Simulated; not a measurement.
**ThNi2B2C**

Computed with an electronic-structure code (plane waves, PAW, 420 eV cutoff): PBE, scalar-relativistic, collinear spin, Γ-centred 12×12×12 mesh, 0.05 eV Gaussian smearing; PAW files: the program's generated set soft_2.

```cif
data_structure
_symmetry_space_group_name_H-M 'P 1'
_symmetry_Int_Tables_number 1
_cell_length_a 5.7104
_cell_length_b 5.7104
_cell_length_c 5.7104
_cell_angle_alpha 142.216
_cell_angle_beta 142.216
_cell_angle_gamma 54.504
_cell_volume 69.42
loop_
_atom_site_label
_atom_site_type_symbol
_atom_site_fract_x
_atom_site_fract_y
_atom_site_fract_z
_atom_site_occupancy
B1 B 0.14862 0.14862 0.00000 1
B2 B 0.85138 0.85138 0.00000 1
C1 C 0.00000 0.00000 0.00000 1
Ni1 Ni 0.75000 0.25000 0.50000 1
Ni2 Ni 0.25000 0.75000 0.50000 1
Th1 Th 0.50000 0.50000 0.00000 1
```

The chain of runs began from a structure of the Materials Project database, expanded in volume; all values here are this work's own. Such entries can be computed or ordered models and not known phases.

Magnetic state: non-magnetic, site spin moments none.

The cell above was scaled in volume, and shape and atoms were relaxed at each volume within its symmetry. Energies are counted from the cell above.

Cell and atoms are those of this level's equilibrium.

| V (Å³/atom) | ΔE (meV/atom) | P (GPa) |
| --- | --- | --- |
| 10.93 | 23.0 | 12.2 |
| 11.11 | 11.8 | 8.5 |
| 11.34 | 2.8 | 4.0 |
| 11.57 | 0.0 | 0.0 |
| 11.80 | 2.7 | -3.6 |
| 12.03 | 10.4 | -6.9 |
| 12.38 | 30.2 | -11.2 |
| 12.73 | 58.6 | -14.9 |

Problem. What do the points give for the equilibrium volume, the bulk modulus and its pressure derivative (third-order Birch–Murnaghan)?

Solution. V0 = 11.57 Å³/atom, B0 = 192 GPa, B0′ = 4.3.

B0·V0 = 191.6 GPa × 11.57 Å³ = 13.84 eV/atom sets the scale: near the minimum ΔE ≈ ½ B0 V0 x², with x = V/V0 − 1, and a pressure of 1.9 GPa squeezes the volume by about 1 %. At the ends of the curve: x = −5.5 % predicts 20.8 meV/atom and the run gives 23.0; x = +10.0 % predicts 69.4 meV/atom and the run gives 58.6. The curve is steeper than the parabola on the compressed side and flatter on the expanded side: the bulk modulus rises with pressure.

For elements this heavy, spin–orbit coupling would shift levels and gaps; it isn't included here. The run is a metal.

Timing: 8 of the runs behind this (inputs of 6 atoms) took 54 to 71 s of wall time each (median 59 s), on 4 threads of Arm Neoverse V2. Launch command: `dft run input.yaml --threads 4 --pin off --max-ram 6144MiB --backend cpu --events-out ev --progress --plain --runs-dir out`. The hosts were shared, so the times are rough. The program was a development build.
